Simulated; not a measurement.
## Two states of Fe2PO5

```
Fe P O
1.0
    -2.71769    2.71769    6.34343
     2.71769   -2.71769    6.34343
     2.71769    2.71769   -6.34343
Fe P O
4 2 10
Cartesian
  0.0000 0.0000 6.3434
  -1.3588 1.3588 3.1717
  2.7177 0.0000 0.0000
  1.3588 1.3588 3.1717
  0.0000 4.0765 1.5859
  2.7177 -1.3588 4.7576
  2.7177 -0.0723 3.9076
  1.4311 1.3588 7.0793
  0.0000 0.0723 10.2510
  1.2866 4.0765 0.7358
  0.0000 2.7900 2.4359
  1.4311 -1.3588 5.6076
  2.7177 2.6454 -3.9076
  1.2866 1.3588 -0.7358
  0.0000 1.3588 4.7576
  2.7177 1.3588 1.5859
```

Level: PBE, with U_eff = 6.43 eV on Fe d (all-electron-ortho-atomic projectors); 420 eV; 5×5×5 Γ-centred mesh; fermi-dirac occupations (width 0.0106 eV); the program, fixed geometry.

State A: Fe1 up, Fe2 up, Fe3 up, Fe4 down (collinear spin). State B: Fe1 down, Fe2 up, Fe3 down, Fe4 up (collinear spin).

Question: Which state is lower, and how do they differ?

Answer: State B is lower by 7.1 meV an atom at zero smearing.

```csv
state,free energy (meV/atom),largest moment in a small sphere (μB),net moment (μB/cell),gap on mesh (eV),pressure (GPa),largest force (eV/Å)
A,7.1,4.06,8.00,1.41,2.3,1.12
B,0.0,4.04,0.00,1.90,2.0,1.05
```

Origin: a database entry at a rescaled volume. Caveats: an odd or shifted mesh can miss the band edges, so this level's true gap may be smaller; gaps of Fe, Co and Ni magnets come out low on these datasets.

Timing: of two timed runs behind this (inputs of 16 atoms), the shorter took 9.1 min of wall time and the longer 9.2 min, on 2 threads (processor not recorded). The program was a development build.
